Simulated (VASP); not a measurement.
Crystal: HfPbO3.

```
Pb Hf O
1.0
     4.15548    0.00000    0.00000
     0.00000    4.15548    0.00000
     0.00000    0.00000    4.15548
Pb Hf O
1 1 3
Direct
  0.00000 0.00000 0.00000
  0.50000 0.50000 0.50000
  0.50000 0.50000 0.00000
  0.50000 0.00000 0.50000
  0.00000 0.50000 0.50000
```

The cell comes from a database or a generator and needn't be the stable form of this composition.

Base run:

| Quantity | Value |
| --- | --- |
| Program | VASP 6.6.1 |
| Functional | PBE0 |
| Potentials or basis | VASP PAW PBE potentials, release 64 (Pb_d, Hf_pv, O) |
| Cutoff | 520 eV |
| k mesh | 4 × 4 × 4 |
| Occupations | gaussian, width 0.02 eV |
| Spin | no spin polarisation |

Its results: band gap on the k mesh 4.19 eV, direct; pressure -5.1 GPa.

Problem. The run is repeated on the same cell with these changes: functional from PBE0 to HSE06. What comes out?

Solution. Band gap on the k mesh 3.54 eV, direct; pressure -5.0 GPa.

Caveats: the PAW data sets were made with another functional, which shifts forces and pressure a little; spin-orbit coupling is left out, which as a rule narrows the gap of such compounds by several tenths of an eV.

Wall-clock times with 5 atoms in the input: PBE0 band structure, 17 min; HSE06 band structure, 20 min. They ran on 4 MPI ranks of Intel Xeon 6975P-C (Granite Rapids). Launch command: `mpirun -np 4 vasp_std > vasp.out`. The times give a sense of scale, and aren't a controlled comparison. The hosts were shared, so the times are rough.
